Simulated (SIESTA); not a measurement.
The system is TiO.

```xyz
2
Lattice="3.0310 0.0000 0.0000 -1.5155 2.6249 0.0000 0.0000 0.0000 3.2377" Properties=species:S:1:pos:R:3 pbc="T T T"
Ti    1.5155    0.8750    0.0000
O     0.0000    0.0000    1.6188
```

Base run:

* Program: SIESTA 5.4.2
* Functional: PBEsol
* Potentials or basis: PseudoDojo 0.4 standard (PBEsol files)
* Basis: DZ (energy shift 0.003 Ry; two zetas on semicore shells)
* Grid cutoff: 800 Ry
* Energy shift: 0.003 Ry
* k mesh: 10 × 10 × 8
* Occupations: fermi-dirac, width 0.05 eV
* Spin: no spin polarisation

Its results: band gap on the k mesh none (metal or under the smearing width); pressure -41.8 GPa.

Problem. The run is repeated on the same cell with these changes: basis from DZ (energy shift 0.003 Ry; two zetas on semicore shells) to SZP (energy shift 0.003 Ry). What comes out?

Solution. Band gap on the k mesh none (metal or under the smearing width); pressure -39.3 GPa.

Caveats: the pressure on the cell as given is tens of GPa; the basis of atomic orbitals isn't converged, which shifts pressures, moduli and gaps; semilocal functionals often make such compounds metallic where correlation or magnetic order opens a gap, which also shifts bond lengths; the basis has no polarisation orbitals (some runs).

Time and hardware: of two timed runs behind this (PBEsol band structure; inputs of 2 atoms), the shorter needed 45 s of wall time and the longer 65 s, on one thread of Intel Xeon Platinum 8375C (Ice Lake). Launch command of the longer: `siesta TiO.fdf > TiO.out 2>&1`. The hosts were shared with other jobs, which can slow a run.
